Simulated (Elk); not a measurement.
Cs: equation of state with PBE

Crystal: Cs.

```
CELL_PARAMETERS angstrom
-3.12847 3.12847 3.12847
3.12847 -3.12847 3.12847
3.12847 3.12847 -3.12847
ATOMIC_POSITIONS crystal
Cs 0.00000 0.00000 0.00000
```

* Program: Elk 11.2.3 (patched build)
* Task: equation of state
* Functional: PBE
* Potentials or basis: APW+lo converged
* rgkmax: 10
* k mesh: 6 × 6 × 6
* Occupations: fermi-dirac, width 0.05 eV
* Spin: no spin polarisation
* Local orbitals added to the species files: ["Cs f"]
* Muffin-tin radii: Cs 2.8 bohr
* gmaxvr: 20
* lmaxapw: 10
* lmaxo: 8
* nrmtscf: 1.5
* nxlo: 2
* lorbcnd: yes
* nempty: 8
* epspot: 1e-06
* epsengy: 1e-05
* maxscl: 120
* tforce: yes

The equilibrium volume is 117.46 Å³/atom and the bulk modulus is 1.9 GPa. The pressure derivative of the bulk modulus is 3.7 (rough: it moves with the points fitted).

Energy against volume, from the lowest point:
```
volume (Å³/atom)  energy (meV/atom)
         115.128               0.28
         117.578               0.00
         120.027               0.32
         122.477               1.20
         124.926               2.59
         127.376               4.45
         129.825               6.71
```

All runs of the series together: 4.5 min on 4 threads of Arm Neoverse V1 (shared host).

The run has no spin-orbit coupling, so splittings on Cs are missing.
